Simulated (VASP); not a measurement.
Crystal: BaC2.

```
CELL_PARAMETERS angstrom
3.83047 -2.38863 0.00000
3.83047 2.38863 0.00000
-2.88093 0.00000 7.82739
ATOMIC_POSITIONS crystal
Ba 0.81021 0.18979 0.75000
Ba 0.18979 0.81021 0.25000
C 0.58597 0.89328 0.94553
C 0.10672 0.41403 0.55447
C 0.89328 0.58597 0.44553
C 0.41403 0.10672 0.05447
```

The cell comes from a database or a generator and needn't be the stable form of this composition.

| Item | Value |
| --- | --- |
| Program | VASP 6.6.1 |
| Task | relaxation of cell and atoms |
| Functional | LDA |
| Potentials or basis | VASP PAW LDA potentials, release 64 (Ba_sv, C) |
| Cutoff | 600 eV |
| k mesh | 8 × 8 × 4 |
| Occupations | gaussian, width 0.02 eV |
| Spin | no spin polarisation |

At the start: pressure -3.6 GPa; volume 23.87 Å³/atom.

Q: How do energy, volume and symmetry change on relaxing?

A: Over 63 steps the energy falls by 19.9 meV/atom and the volume is 22.11 Å³/atom (-7.4 %); space group C2/c (No. 15, to 0.05 Å).

The path:
```tsv
step	energy change (eV)	largest force (eV/Å)	pressure (GPa)	volume (Å³)
1	0.0000	0.4994	-3.63	143.23
3	-0.0412	1.0132	-1.62	140.40
5	-0.1171	0.0966	-0.13	132.79
7	-0.1174	0.0754	0.06	132.56
9	-0.1183	0.0676	0.13	132.08
11	-0.1185	0.0595	0.24	132.07
13	-0.1191	0.0218	0.04	132.39
15	-0.1192	0.0221	0.03	132.49
17	-0.1192	0.0243	0.01	132.56
19	-0.1193	0.0130	-0.03	132.63
21	-0.1193	0.0135	-0.02	132.61
23	-0.1193	0.0119	-0.03	132.59
25	-0.1194	0.0164	0.02	132.52
27	-0.1194	0.0155	0.02	132.47
29	-0.1194	0.0098	0.04	132.45
31	-0.1194	0.0064	0.04	132.45
33	-0.1194	0.0087	0.02	132.48
35	-0.1194	0.0038	0.00	132.56
37	-0.1194	0.0021	-0.01	132.59
39	-0.1195	0.0147	-0.02	132.66
41	-0.1195	0.0226	-0.09	132.75
43	-0.1195	0.0115	-0.07	132.73
45	-0.1195	0.0075	-0.06	132.77
47	-0.1195	0.0194	-0.06	132.79
49	-0.1196	0.0202	-0.07	132.76
51	-0.1196	0.0092	-0.01	132.65
53	-0.1196	0.0166	-0.01	132.61
55	-0.1196	0.0096	0.02	132.56
57	-0.1196	0.0065	0.03	132.54
59	-0.1196	0.0053	0.03	132.55
61	-0.1197	0.0195	0.01	132.64
63	-0.1197	0.0042	-0.02	132.66
```

Final structure:
```
Ba C
1.0
     3.74366   -2.33472   -0.01631
     3.74366    2.33472   -0.01631
    -2.84893    0.00000    7.60124
Ba C
2 4
Direct
  0.81246 0.18754 0.75000
  0.18754 0.81246 0.25000
  0.59231 0.89447 0.94586
  0.10553 0.40769 0.55414
  0.89447 0.59231 0.44586
  0.40769 0.10553 0.05414
```

Cost: the LDA cell relaxation behind this (6 atoms in its input) took 95 min of wall time on one MPI rank of Intel Xeon Platinum 8259CL (Skylake/Cascade Lake). Launch command: `mpirun -np 1 vasp_std > vasp.out`. The host was shared, so the time is rough.
